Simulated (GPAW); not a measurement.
# NbC (Niobocarbide) (Fm-3m) in GPAW: further runs

The runs below take NbC (Niobocarbide) through equation of state, band structure, with PBE+D3, r4SCAN.

Everything below comes from runs of GPAW 26.7.0. Logs are shortened: lines on timing, memory, paths and dates and some standing lists are left out, and cuts for length are marked. The log counts tension as positive stress, the text compression.

## 1. Starting point

It takes space group Fm-3m (No. 225, cubic). Conventional cell: a = 4.469 Å, b = 4.469 Å, c = 4.469 Å, α = 90.00°, β = 90.00°, γ = 90.00°. Nb (site symmetry m-3m) is surrounded by 6 C at 2.23 Å. Around C (site symmetry m-3m) lie 6 Nb at 2.23 Å.

## 2. Equation of state, PBE+D3

Input file run.py:

```python
from ase.calculators.mixing import SumCalculator
from ase.eos import EquationOfState
from ase.io import Trajectory
from ase.spacegroup import crystal
from ase.units import GPa
from dftd3.ase import DFTD3
from gpaw import GPAW, PW

# Nb 4a
# C 4b
atoms = crystal(['Nb', 'C'],
                basis=[[0.0, 0.0, 0.0],
                       [0.5, 0.0, 0.0]],
                spacegroup=225, setting=1,  # Fm-3m
                cellpar=[4.4691, 4.4691, 4.4691, 90.0, 90.0, 90.0],
                primitive_cell=True)

traj = Trajectory('eos.traj', 'w')
volumes, energies = [], []
for x in [0.94, 0.96, 0.98, 1.0, 1.02, 1.04, 1.06]:
    a = atoms.copy()
    a.set_cell(atoms.cell * x**(1 / 3), scale_atoms=True)
    calc = GPAW(mode=PW(800),
                xc='PBE',
                kpts={'size': (8, 8, 8), 'gamma': True},
                occupations={'name': 'fermi-dirac', 'width': 0.05},
                nbands=19,
                convergence={'density': 1e-05, 'energy': 1e-05},
                maxiter=150,
                txt=f'eos-{x:.2f}.txt')
    a.calc = SumCalculator([calc, DFTD3(method='pbe', damping='d3zero')])
    energies.append(a.get_potential_energy())
    volumes.append(a.get_volume())
    p = -a.get_stress()[:3].mean() / GPa
    calc.write(f'eos-{x:.2f}.gpw')
    traj.write(a)
    print(f'{x:.2f} {volumes[-1]:10.4f} A^3 {energies[-1]:14.6f} eV {p:9.3f} GPa', flush=True)

v0, e0, B = EquationOfState(volumes, energies, eos='birchmurnaghan').fit()
print(f'V0 = {v0:.4f} A^3, E0 = {e0:.6f} eV, B0 = {B / GPa:.2f} GPa')
```

Potentials or basis: GPAW PAW data sets (gpaw-data 1.2.1), pw.

Started as:

```console
OMP_NUM_THREADS=1 python run.py
```

What it wrote:

```text
__  _  _
 | _ |_)|_||  |
 |__||  | ||/\| - 26.7.0

Input parameters:
  mode=PW(ecut=800.0),
  convergence={'density': 1e-05, 'energy': 1e-05},
  kpts=MonkhorstPack(size=(8, 8, 8), gamma=True),
  maxiter=150,
  nbands=19,
  occupations=Occupations(name='fermi-dirac', width=0.05),
  xc=XC(name='PBE')

Diagonalizing LCAO Hamiltonian
Converting LCAO to pw mode

              C

       Nb

Atoms  # Å, Bohr magnetons
|   | symbol |        x |        y |        z |    initial magnetic moments |
|---|--------|----------|----------|----------|-----------------------------|
| 0 |     Nb | 0.000000 | 0.000000 | 0.000000 | ( 0.0000,  0.0000,  0.0000) |
| 1 |      C | 2.188934 | 2.188934 | 2.188934 | ( 0.0000,  0.0000,  0.0000) |

Unit cell  # Å
| periodic |        x |        y |        z |  lengths |    angles |
|----------|----------|----------|----------|----------|-----------|
|      yes | 0.000000 | 2.188934 | 2.188934 | 3.095620 | 60.000000 |
|      yes | 2.188934 | 0.000000 | 2.188934 | 3.095620 | 60.000000 |
|      yes | 2.188934 | 2.188934 | 0.000000 | 3.095620 | 60.000000 |

Number of symmetries: 48
Symmetry operations  # r_c * U_cc + t_c -> r_c
|    | kind |            matrix            |
|----|------|------------------------------|
|  0 |  σ   |  1, 0, 0,  1, 0,-1,  1,-1, 0 |
|  1 |  C2  |  1, 0, 0,  1,-1, 0,  1, 0,-1 |
|  2 |  E   |  1, 0, 0,  0, 1, 0,  0, 0, 1 |
|  3 |  σ   |  1, 0, 0,  0, 0, 1,  0, 1, 0 |
|  4 |  C4  |  1, 0,-1,  1, 0, 0,  1,-1, 0 |
|  5 |  S6  |  1, 0,-1,  1,-1, 0,  1, 0, 0 |
|  6 |  σ   |  1, 0,-1,  0, 1,-1,  0, 0,-1 |
|  7 |  C3  |  1, 0,-1,  0, 0,-1,  0, 1,-1 |
|  8 |  S6  |  1,-1, 0,  1, 0, 0,  1, 0,-1 |
|  9 |  C4  |  1,-1, 0,  1, 0,-1,  1, 0, 0 |
| 10 |  C3  |  1,-1, 0,  0,-1, 1,  0,-1, 0 |
| 11 |  σ   |  1,-1, 0,  0,-1, 0,  0,-1, 1 |
| 12 |  σ   |  0, 1, 0,  1, 0, 0,  0, 0, 1 |
| 13 |  C4  |  0, 1, 0,  0, 1,-1, -1, 1, 0 |
| 14 |  C3  |  0, 1, 0,  0, 0, 1,  1, 0, 0 |
| 15 |  S6  |  0, 1, 0, -1, 1, 0,  0, 1,-1 |
| 16 |  C2  |  0, 1,-1,  1, 0,-1,  0, 0,-1 |
| 17 |  σ   |  0, 1,-1,  0, 1, 0, -1, 1, 0 |
| 18 |  S4  |  0, 1,-1,  0, 0,-1,  1, 0,-1 |
| 19 |  C4  |  0, 1,-1, -1, 1, 0,  0, 1, 0 |
| 20 |  C3  |  0, 0, 1,  1, 0, 0,  0, 1, 0 |
| 21 |  σ   |  0, 0, 1,  0, 1, 0,  1, 0, 0 |
| 22 |  S6  |  0, 0, 1,  0,-1, 1, -1, 0, 1 |
| 23 |  C4  |  0, 0, 1, -1, 0, 1,  0,-1, 1 |
| 24 |  S4  |  0, 0,-1,  1, 0,-1,  0, 1,-1 |
| 25 |  C3  |  0, 0,-1,  0, 1,-1,  1, 0,-1 |
| 26 |  C2  |  0, 0,-1,  0,-1, 0, -1, 0, 0 |
| 27 |  S6  |  0, 0,-1, -1, 0, 0,  0,-1, 0 |
| 28 |  S4  |  0,-1, 1,  1,-1, 0,  0,-1, 0 |
| 29 |  C4  |  0,-1, 1,  0, 0, 1, -1, 0, 1 |
| 30 |  C2  |  0,-1, 1,  0,-1, 0,  1,-1, 0 |
| 31 |  σ   |  0,-1, 1, -1, 0, 1,  0, 0, 1 |
| 32 |  C3  |  0,-1, 0,  1,-1, 0,  0,-1, 1 |
| 33 |  S6  |  0,-1, 0,  0, 0,-1, -1, 0, 0 |
| 34 |  S4  |  0,-1, 0,  0,-1, 1,  1,-1, 0 |
| 35 |  C2  |  0,-1, 0, -1, 0, 0,  0, 0,-1 |
| 36 |  C2  | -1, 1, 0,  0, 1, 0,  0, 1,-1 |
| 37 |  S6  | -1, 1, 0,  0, 1,-1,  0, 1, 0 |
| 38 |  S4  | -1, 1, 0, -1, 0, 1, -1, 0, 0 |
| 39 |  C3  | -1, 1, 0, -1, 0, 0, -1, 0, 1 |
| 40 |  S6  | -1, 0, 1,  0, 0, 1,  0,-1, 1 |
| 41 |  C2  | -1, 0, 1,  0,-1, 1,  0, 0, 1 |
| 42 |  C3  | -1, 0, 1, -1, 1, 0, -1, 0, 0 |
| 43 |  S4  | -1, 0, 1, -1, 0, 0, -1, 1, 0 |
| 44 |  C2  | -1, 0, 0,  0, 0,-1,  0,-1, 0 |
| 45 |  i   | -1, 0, 0,  0,-1, 0,  0, 0,-1 |
| 46 |  σ   | -1, 0, 0, -1, 1, 0, -1, 0, 1 |
| 47 |  C2  | -1, 0, 0, -1, 0, 1, -1, 1, 0 |

BZ-sampling:
  Number of BZ points: 512
  Number of IBZ points: 29

  Monkhorst-Pack size: [8, 8, 8]
  Monkhorst-Pack shift: [0.0625, 0.0625, 0.0625]

K-points  # in reciprocal-cell coordinates
|     |                                coordinates |     weight |
|-----|--------------------------------------------|------------|
|   0 | (  0.00000000,   0.00000000,   0.00000000) | 0.00195312 |
|   1 | (  0.12500000,   0.12500000,   0.00000000) | 0.01171875 |
|   2 | (  0.12500000,   0.12500000,   0.12500000) | 0.01562500 |
|   3 | (  0.25000000,   0.12500000,   0.12500000) | 0.02343750 |
|   4 | (  0.25000000,   0.25000000,   0.00000000) | 0.01171875 |
|   5 | (  0.25000000,   0.25000000,   0.12500000) | 0.04687500 |
|   6 | (  0.25000000,   0.25000000,   0.25000000) | 0.01562500 |
|   7 | (  0.37500000,   0.25000000,  -0.37500000) | 0.04687500 |
|   8 | (  0.37500000,   0.25000000,   0.12500000) | 0.04687500 |
|   9 | (  0.37500000,   0.25000000,   0.25000000) | 0.04687500 |
| ... |                                            |            |
|  28 | (  0.50000000,   0.50000000,   0.50000000) | 0.00781250 |

Plane wave coefficients: 1090
Cutoff: 800.0 eV

Spin-components: 1 (collinear spins)
Bands:           19
Projectors:      11
Spin-degeneracy: 2
Datatype:        complex128

Parallelization:
  kpt:    1
  domain: 1
  band:   1

Density:
  Valence electrons: 17.0
  Components: 1
  Grid points: [21 21 21]
  Charge: 0.0  # |e|

Potential:
  Grid points: [21 21 21]

species:
  Nb:
    name:    Niobium
    Z:       41.0
    valence: 13
    core:    28
    charge:  0.0  # [|e|]
    compensation charges:
      type: gauss
      rc: 0.40  # [Å]
      lmax: 2
    cutoffs:
      filter: 2.35  # [Å]
      core: 1.51  # [Å]
    projectors
    | kind |    occ | energy [eV] | rcut [Å] |
    |------|--------|-------------|----------|
    |   4s |  2.000 |     -58.361 |    1.323 |
    |   5s |  1.000 |      -3.980 |    1.323 |
    |   4p |  6.000 |     -34.526 |    1.323 |
    |   5p |  0.000 |      -1.111 |    1.323 |
    |   4d |  4.000 |      -3.041 |    1.244 |
    |    d |        |      24.171 |    1.244 |

    Using partial waves for Nb as LCAO basis

  C:
    name:    Carbon
    Z:       6.0
    valence: 4
    core:    2
    charge:  0.0  # [|e|]
    compensation charges:
      type: gauss
      rc: 0.20  # [Å]
      lmax: 2
    cutoffs:
      filter: 1.14  # [Å]
      core: 1.14  # [Å]
    projectors
    | kind |    occ | energy [eV] | rcut [Å] |
    |------|--------|-------------|----------|
    |   2s |  2.000 |     -13.751 |    0.635 |
    |   2p |  2.000 |      -5.284 |    0.635 |
    |    s |        |      13.461 |    0.635 |
    |    p |        |      21.927 |    0.635 |
    |    d |        |       0.000 |    0.635 |

    Using partial waves for C as LCAO basis

Reference energy: -104933.775905  # eV

eigensolver:
  PPCG
  Converge bands: occupied
  niter=2

density mixing:
  MSR1-Mixer
  Pratt-step length: 0.05
  Maximum mixing coefficient: 0.75
  Old densities: 10
  SVD Regularization: 0.005
  Good broyden scale: 1.0
  Trust region scale: 1.0
  Backstep threshold: 4.0
  History deletion threshold: 6.0
  Fourier metric: weight=20.0, sigma=0.015

occupation numbers:
  Fermi-Dirac:
    width: 0.0500  # eV

poisson solver:
  ecut: 6400.0  # eV

xc functional:
  name: PBE with 2 nearest neighbor stencil

convergence criteria:
- Maximum integral of absolute [dens]ity change: 1e-05 electrons / valence electron
- Maximum [total energy] change in last 3 cyles: 1e-05 eV / valence electron
- Maximum integral of absolute [eigenst]ate change: 4e-08 eV^2 / valence electron
maximum number of iterations: 150

SCF iterations
|iter     | |      energy | eigst |  dens |
|---------|-|-------------|-------|-------|
|iter:   1| |  -24.451656 | +0.14 |       |
|iter:   2| |  -23.316808 | -2.17 | -0.74 |
|iter:   3| |  -20.621020 | -1.11 | -0.80 |
|iter:   4| |  -20.613021 | -3.03 | -1.61 |
|iter:   5| |  -20.614678 | -3.12 | -1.86 |
|iter:   6| |  -20.614462 | -5.07 | -2.86 |
|iter:   7| |  -20.614475 | -6.65 | -3.38 |
|iter:   8| |  -20.614475c| -7.22 | -4.02 |
|iter:   9| |  -20.614475c| -8.46c| -5.30c|

Converged in 9 steps
Energy contributions relative to reference atoms: (reference = -104933.775905)

Energy contributions:
  Kinetic:          18.992398
  Coulomb:         -22.556832
  Zero:             -0.137831
  External:          0.000000
  Xc:              -16.909059
  Entropy:          -0.006301
  Spinorbit:         0.000000
  ----------------------------
  Free energy:     -20.617626
  Extrapolated:    -20.614475

dipole moment: (-16.021104, -16.021104, -16.021104)  # |e|*Ang

Fermi level: 14.419
Eigenvalues  # (at kpt = [0.000, 0.000, 0.000])
| band index |      eig [eV] | occ [0-2] |
|------------|---------------|-----------|
|          0 |       -41.399 |     2.000 |
|        ... |               |           |
|          3 |       -17.096 |     2.000 |
|          4 |         0.529 |     2.000 |
|          5 |        12.850 |     2.000 |
|          6 |        12.850 |     2.000 |
|          7 |        12.850 |     2.000 |
|          8 |        14.005 |     1.999 |
[... 8 lines left out ...]
|         17 |        37.518 |     0.000 |
|         18 |        42.052 |     0.000 |

No gap
No difference between direct/indirect transitions

Stress tensor  # eV/Ang^3
|         x |         y |         z |
|-----------|-----------|-----------|
| -0.146832 |  0.000000 |  0.000000 |
|  0.000000 | -0.146832 |  0.000000 |
|  0.000000 |  0.000000 | -0.146832 |

# Writing to eos-0.94.gpw (mode='')
```

stdout:

```text
0.94    20.9763 A^3     -21.302165 eV    17.759 GPa
0.96    21.4226 A^3     -21.341161 eV     9.944 GPa
0.98    21.8689 A^3     -21.359423 eV     2.904 GPa
1.00    22.3152 A^3     -21.359069 eV    -3.437 GPa
1.02    22.7615 A^3     -21.341948 eV    -9.146 GPa
1.04    23.2078 A^3     -21.309680 eV   -14.283 GPa
1.06    23.6541 A^3     -21.263968 eV   -18.902 GPa
V0 = 22.0806 A^3, E0 = -21.361458 eV, B0 = 314.44 GPa
```

It took 84 s on 1 thread of Arm Neoverse V2, shared host; peak memory 0.26 GiB.

What came out:

- Equilibrium volume: 11.04 Å³/atom
- Bulk modulus: 314 GPa
- Pressure derivative of the bulk modulus: 4.3

Energy against volume, from the lowest point:
```csv
volume (Å³/atom),energy (meV/atom)
10.488,28.67
10.711,9.15
10.934,0.00
11.158,0.15
11.381,8.69
11.604,24.80
11.827,47.63
```

[end of part 1 of 2]
